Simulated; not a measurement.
A 9-atom cell of HgAs₂O₆ from a published structure, relaxed with r2SCAN+rVV10. The symmetry is P-31m (No. 162, trigonal); conventional cell a = 4.861 Å, c = 4.997 Å, 11.36 Å³ an atom. Hg has 6 O at 2.36 Å; As has 6 O at 1.83 Å; O has 2 As at 1.83 Å and 1 Hg at 2.36 Å.

3 runs of the program on this cell differ in the functional (and in the settings that go with it). Levels are in eV from each run's valence top; v1 is the last filled band, c1 the first empty one.

Run A, mean stress +1.4 GPa (compression positive):
```tsv
point	v2	v1	c1	c2
Γ	-0.78	-0.78	1.54	5.51
M	-0.76	-0.04	4.65	5.35
K	-0.18	-0.18	4.77	5.65
A	-0.04	-0.04	4.27	4.46
L	-0.80	-0.51	4.36	5.37
H	-0.86	-0.71	4.21	5.41
```

Run B, mean stress -0.8 GPa (compression positive):
```tsv
point	v2	v1	c1	c2
Γ	-0.89	-0.89	3.35	7.55
M	-0.89	-0.04	6.66	7.38
K	-0.19	-0.19	6.80	7.70
A	-0.05	-0.05	6.18	6.42
L	-0.91	-0.62	6.34	7.36
H	-0.99	-0.88	6.19	7.41
```

Run C, mean stress -0.7 GPa (compression positive):
```tsv
point	v2	v1	c1	c2
Γ	-0.88	-0.88	2.64	6.79
M	-0.88	-0.04	5.88	6.62
K	-0.19	-0.19	6.02	6.93
A	-0.05	-0.05	5.44	5.65
L	-0.90	-0.61	5.57	6.60
H	-0.98	-0.87	5.42	6.65
```

Problem. Match the runs to r2SCAN, HSE06, PBE0.

Solution. A is r2SCAN, B is PBE0, C is HSE06. In order of the gap: r2SCAN 1.54, HSE06 2.64, PBE0 3.35 eV.

Spin-unpolarised calculation; the starting structure is a published one, and the numbers are computed.

Spin-orbit coupling is left out; in compounds of Pb, Bi, Tl or Hg it can lower a gap by up to about 1 eV, split its edges or invert the bands.

The program warns that its thresholds are loose for a hybrid's stress.

The meshes of the hybrids are coarse, so their gaps aren't converged to the digits shown.

Time and hardware: 6 timed runs behind this (inputs of 9 atoms) took 14 s to 4.2 min of wall time each (median 57 s), on 2 threads of AMD EPYC 7R13 (Zen 3), plus one NVIDIA H100 GPU for 2 of the runs. Of these: PBE band structure, 14 s on 2 threads; HSE06 single point, 4.2 min on one NVIDIA H100 GPU, with 2 threads. The times give a sense of scale, and aren't a controlled comparison. The hosts were shared, so the times are rough. The program was a development build.
